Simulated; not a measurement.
Write the native input for the program that does the following.

- Task: band structure
- Functional: LDA
- Potentials or basis: all-electron LAPW, scalar-relativistic
- Cutoff: 221 eV (chosen from the basis error)
- Basis error allowed: 0.002 eV/atom
- k mesh: 8 × 8 × 4
- Occupations: fermi-dirac, width 0.05 eV
- Spin: no spin polarisation

Crystal: TiBr2.

```
CELL_PARAMETERS angstrom
3.62900 0.00000 0.00000
-1.81450 3.14281 0.00000
0.00000 0.00000 6.49200
ATOMIC_POSITIONS crystal
Br 0.66667 0.33333 0.75000
Br 0.33333 0.66667 0.25000
Ti 0.00000 0.00000 0.00000
```

The input as run:

input.yaml

```yaml
crystal:
  lattice:
    - [3.629, 0.0, 0.0]
    - [-1.8145, 3.1428061903, 0.0]
    - [0.0, 0.0, 6.492]
  atoms:
    - { symbol: Br, position: [0.6666666667, 0.3333333333, 0.75] }
    - { symbol: Br, position: [0.3333333333, 0.6666666667, 0.25] }
    - { symbol: Ti, position: [0.0, 0.0, 0.0] }
kpoints:
  mp_grid: { grid: [8, 8, 4] }
  band_path:
    path:
      - [0.0, 0.0, 0.0]
      - [0.5, 0.0, 0.0]
      - [0.3333333333, 0.3333333333, 0.0]
      - [0.0, 0.0, 0.0]
      - [0.0, 0.0, 0.5]
      - [0.5, 0.0, 0.5]
      - [0.3333333333, 0.3333333333, 0.5]
      - [0.0, 0.0, 0.5]
    npoints: 6
scf:
  occupations: { method: fermi_dirac, width: 0.05 }
hamiltonian:
  xc: lda
  pseudopotentials: { kind: all_electron, lapw: { basis_error: 0.002 } }
output:
  forces: true
  stress: true
  eigenvalues: true
```

Potentials or basis: all-electron LAPW, scalar-relativistic.

Launch:

```console
$ dft run input.yaml --threads 2 --pin off --max-ram 8192MiB --backend cpu --events-out ev --progress --plain --runs-dir out
```

It gave:

The pressure is -6.2 GPa. The largest force is 0.496 eV/Å and the band gap along the path is none (metal or under the smearing width).

Caveat: the cell's inner coordinates are idealised or old, which leaves forces on the atoms; semilocal functionals often make such compounds metallic where correlation or magnetic order opens a gap, which also shifts bond lengths.

It took 26 s on 2 threads of Intel(R) Xeon(R) Processor @ 2.50GHz (Skylake/Cascade Lake), on a shared host, peak memory 0.38 GiB.
